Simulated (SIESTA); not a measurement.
Crystal: CuO (Tenorite).

```
CELL_PARAMETERS angstrom
2.34185 -1.71130 0.00000
2.34185 1.71130 0.00000
-0.85003 0.00000 5.05787
ATOMIC_POSITIONS crystal
Cu 0.50000 0.00000 0.50000
Cu 0.00000 0.50000 0.00000
O 0.41840 0.58160 0.75000
O 0.58160 0.41840 0.25000
```

Base run:

- Program: SIESTA 5.4.2
- Functional: revPBE
- Potentials or basis: PseudoDojo 0.4 standard (PBE files)
- Basis: DZP (energy shift 0.003 Ry; two zetas on semicore shells)
- Grid cutoff: 800 Ry
- Energy shift: 0.003 Ry
- k mesh: 10 × 10 × 5
- Occupations: fermi-dirac, width 0.05 eV
- Spin: no spin polarisation

Its results: band gap on the k mesh none (metal or under the smearing width); pressure 11.0 GPa; largest force 0.034 eV/Å.

Problem. The run is repeated on the same cell with these changes: functional from revPBE to PBE. What comes out?

Solution. Band gap on the k mesh none (metal or under the smearing width); pressure 7.0 GPa; largest force 0.096 eV/Å.

PBE binds more tightly than revPBE, so the same cell stands under less pressure.

Caveats: short orbitals over semicore shells can move pressures by several GPa; the basis of atomic orbitals isn't converged, which shifts pressures, moduli and gaps; the run has no spin polarisation; semilocal functionals often make such compounds metallic where correlation or magnetic order opens a gap, which also shifts bond lengths; the potentials were made for another functional, which shifts forces and pressure (some runs).

Wall-clock times with 4 atoms in the input: revPBE single point, 56 s; PBE single point, 57 s. They ran on one thread of Intel Xeon Platinum 8488C (Sapphire Rapids). Launch command: `siesta < CuO.fdf > CuO.out 2>&1`. Each time covers all that its run computed. The hosts were shared, so the times are rough.
